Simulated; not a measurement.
Cell and atoms are relaxed with the symmetry kept. Start:

```cif
data_structure
_symmetry_space_group_name_H-M 'Pm-3m'
_symmetry_Int_Tables_number 221
_cell_length_a 5.4128
_cell_length_b 5.4128
_cell_length_c 5.4128
_cell_angle_alpha 90.000
_cell_angle_beta 90.000
_cell_angle_gamma 90.000
_cell_volume 158.59
loop_
_atom_site_label
_atom_site_type_symbol
_atom_site_symmetry_multiplicity
_atom_site_Wyckoff_symbol
_atom_site_fract_x
_atom_site_fract_y
_atom_site_fract_z
_atom_site_occupancy
Ca1 Ca 3 c 0.00000 0.50000 0.50000 1
Y1 Y 1 a 0.00000 0.00000 0.00000 1
```

Theory: DFT PBE, scalar-relativistic, plane waves, PAW.

Plane waves to 420 eV, a k mesh through Γ of 8×8×8 on the computed 4-atom cell and Gaussian smearing (0.10 eV); no spin polarisation.

Question: What does it relax to?

Answer: The volume drops by 0.13 Å³/atom to 39.51 Å³/atom, and the energy changes by under 0.1 meV/atom. Final structure:
```
CELL_PARAMETERS angstrom
5.40672 0.00000 0.00000
0.00000 5.40672 0.00000
0.00000 0.00000 5.40672
ATOMIC_POSITIONS crystal
Ca 0.00000 0.50000 0.50000
Ca 0.50000 0.00000 0.50000
Ca 0.50000 0.50000 0.00000
Y 0.00000 0.00000 0.00000
```

Course of the relaxation (steps run on the plane waves of an earlier cell, and the basis is chosen afresh near the end, so energy and pressure can step there; trial steps that raised the energy were taken back; energies are free energies):

```
step E − E_final (meV/atom) P (GPa) V (Å³/atom)
   1                     0.1    -0.12        39.65
   2                     0.0    -0.04        39.51
   3                     0.0    -0.04        39.51
```

Cost: a run of the PBE cell relaxation behind this (4 atoms in its input) needed 25 s of wall time on one thread (processor not recorded). The program was a development build.
